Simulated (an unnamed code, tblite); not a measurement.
## A script for RbSrCO3F (GFN1-xTB)

These are simulated results from tblite 0.8.0, not measurements. The cell began as a measured structure and was relaxed with r2SCAN in plane waves (unnamed code). All runs are without spin polarisation.

The symmetry is P-6m2 (No. 187, hexagonal); a = 5.291 Å, c = 4.794 Å in the conventional setting, 16.60 Å³ an atom. Rb has 6 O at 2.98 Å and 3 F at 3.05 Å; Sr has 2 F at 2.40 Å and 6 O at 2.66 Å; C has 3 O at 1.29 Å; O has 1 C at 1.29 Å and 2 Sr at 2.66 Å and 2 Rb at 2.98 Å; F has 2 Sr at 2.40 Å and 3 Rb at 3.05 Å.

tblite solves periodic systems at the zone centre alone, so the script builds a cluster of 2×2×2 conventional cells (56 atoms), which folds in a coarse mesh of k points.

The script, run.py:

```python
import json
from ase import Atoms
from ase.build import make_supercell
from ase.units import Bohr, GPa, Hartree
from tblite.interface import Calculator

atoms = Atoms(['Rb', 'Sr', 'C', 'O', 'O', 'O', 'F'],
              cell=[[5.29078674, 0.0, 0.0], [-2.64539337, 4.58195572, 0.0], [0.0, 0.0, 4.79417947]],
              scaled_positions=[[0.333333333, 0.666666667, 0.0], [0.666666667, 0.333333333, 0.5], [0.0, 0.0, 0.5], [0.140668849, 0.281337697, 0.5], [0.140668849, 0.859331151, 0.5], [0.718662303, 0.859331151, 0.5], [0.666666667, 0.333333333, 0.0]],
              pbc=True)
cluster = make_supercell(atoms, [[2, 0, 0], [0, 2, 0], [0, 0, 2]])
calc = Calculator('GFN1-xTB', cluster.numbers, cluster.positions / Bohr, lattice=cluster.cell[:] / Bohr, periodic=cluster.pbc)
calc.set('temperature', 0.02 / Hartree)
calc.set('max-iter', 150)
res = calc.singlepoint()
levels = res.get('orbital-energies') * Hartree
nv = round(res.get('orbital-occupations').sum() / 2)
cells = len(cluster) // len(atoms)
out = {'energy_per_cell': res.get('energy') * Hartree / cells, 'homo': levels[nv - 1], 'lumo': levels[nv],
       'stress': (-res.get('virial') * Hartree / cluster.get_volume() / GPa).tolist(), 'charges': res.get('charges')[:len(atoms)].tolist(), 'electrons': 2 * nv / cells}
json.dump(out, open('results.json', 'w'))
for key, value in out.items():
    print(key, value)
```

Command: `python run.py`.

The log:

```
------------------------------------------------------------
  cycle        total energy    energy error   density error
------------------------------------------------------------
      1     -163.9197878856  -1.6432968E+02   9.9579569E-01
      2      3523.472361564   3.6873921E+03   1.8742999E+00
      3      491.2314682985  -3.0322409E+03   8.9958852E-01
      4     -44.59178172189  -5.3582325E+02   5.1552829E-01
      5     -146.5108353054  -1.0191905E+02   4.0490952E-01
      6     -119.7501910531   2.6760644E+01   2.8067102E-01
      7     -143.3721444495  -2.3621953E+01   1.9665187E-01
      8     -125.3473248821   1.8024820E+01   2.3920887E-01
      9      102.9536945184   2.2830102E+02   4.5666218E-01
     10      600.5531272619   4.9759943E+02   7.2130157E-01
     11      732.0101001947   1.3145697E+02   7.8437210E-01
     12      799.9001582547   6.7890058E+01   8.1132815E-01
     13      1217.567365401   4.1766721E+02   9.6184821E-01
     14      1124.298121264  -9.3269244E+01   9.2812318E-01
     15     -51.38778103739  -1.1756859E+03   3.1147822E-01
     16     -113.8842547413  -6.2496474E+01   2.5637005E-01
     17     -171.4362206203  -5.7551966E+01   1.2264220E-01
     18     -163.4254752897   8.0107453E+00   1.4830988E-01
     19     -162.5515919708   8.7388332E-01   1.4999500E-01
     20     -180.5839036243  -1.8032312E+01   9.0940062E-02
     21     -182.9709992699  -2.3870956E+00   7.6658704E-02
     22     -183.0578436592  -8.6844389E-02   7.3204414E-02
     23     -182.9403348789   1.1750878E-01   7.0741561E-02
     24     -180.7900196418   2.1503152E+00   4.7900397E-02
     25     -180.9636224475  -1.7360281E-01   4.0887923E-02
     26     -182.0815648038  -1.1179424E+00   2.9453202E-02
     27     -182.3411154196  -2.5955062E-01   2.8825699E-02
     28     -183.0367188684  -6.9560345E-01   2.4568005E-02
     29     -182.8087548566   2.2796401E-01   2.7271585E-02
     30     -182.6107862285   1.9796863E-01   2.2694286E-02
     31     -183.0405296115  -4.2974338E-01   1.4249515E-02
     32     -182.9953920757   4.5137536E-02   1.5020559E-02
     33     -182.6418962322   3.5349584E-01   2.3125003E-02
     34     -182.2934977830   3.4839845E-01   2.7579227E-02
     35     -182.2336929851   5.9804798E-02   2.7783170E-02
     36     -182.2852216013  -5.1528616E-02   2.6335095E-02
     37     -182.9609241839  -6.7570258E-01   1.2459182E-02
     38     -183.0822029507  -1.2127877E-01   7.6561474E-03
     39     -183.1317503654  -4.9547415E-02   3.9146117E-03
     40     -183.1391584226  -7.4080571E-03   2.1169823E-03
     41     -183.1400526563  -8.9423371E-04   1.2534466E-03
     42     -183.1400047423   4.7914017E-05   8.3544898E-04
     43     -183.1400580593  -5.3317039E-05   6.2753154E-04
     44     -183.1400204409   3.7618400E-05   5.5438473E-04
     45     -183.1397691583   2.5128255E-04   6.4634278E-04
     46     -183.1397632692   5.8891060E-06   6.2550557E-04
     47     -183.1399340447  -1.7077546E-04   4.4312786E-04
     48     -183.1400611518  -1.2710705E-04   1.9234495E-04
     49     -183.1400029292   5.8222528E-05   2.1896821E-04
     50     -183.1400405423  -3.7613080E-05   1.3134182E-04
     51     -183.1400641159  -2.3573554E-05   2.1260985E-05
     52     -183.1400646180  -5.0215630E-07   8.3992871E-06
------------------------------------------------------------

energy_per_cell -622.936874356048
homo 90.13913397964602
lumo 92.70101929004771
stress [[-18.71597075711308, -0.03250803579901592, -0.003694228100393113], [-0.03250803579901493, -18.776526392318452, 0.0028725751456332785], [-0.0036942281003930354, 0.0028725751456333843, -17.341562124024325]]
charges [0.8354585067536574, 1.3020409835859965, 0.7394518622337913, -0.7194377590179353, -0.7194973829043769, -0.7192314958649619, -0.7245128334694488]
electrons 32.0
```

The cycle table is in hartree for the whole cluster, and the lines after it are in eV (the energy for one cell). The printed stress is in GPa and positive in compression, and the pressure is its mean diagonal.

GFN1-xTB gives a gap of 2.56 eV. On the same cell, plane-wave PBE (unnamed code, 6×6×6 k points and the special points) gives a gap of 4.25 eV and r2SCAN a gap of 4.77 eV; on shared hosts these took about 11 and 26 core-seconds on the 7-atom cell. Semilocal gaps usually lie below measured ones. xTB was fitted to molecules, so gaps, charges and pressures of solids can be far off, and the gap also depends on the size of the cluster.

The same script was run on cells scaled at fixed shape and fractional coordinates:

| volume (Å³/atom) | energy (meV/atom) | pressure (GPa, positive in compression) | gap (eV) |
| --- | --- | --- | --- |
| 14.61 | -195.1 | -12.18 | 2.31 |
| 15.61 | -106.9 | -15.92 | 2.45 |
| 16.60 | 0.0 | -18.28 | 2.56 |
| 17.60 | 118.6 | -19.73 | 2.64 |
| 18.60 | 244.2 | -20.60 | 2.70 |

The minimum lies beyond the smallest of these volumes.

xTB was fitted mostly to molecules, and a small cluster samples few k points, so gaps, pressures and kinks along a curve can be far from a solid's.

The runs are scalar-relativistic, without spin-orbit coupling.
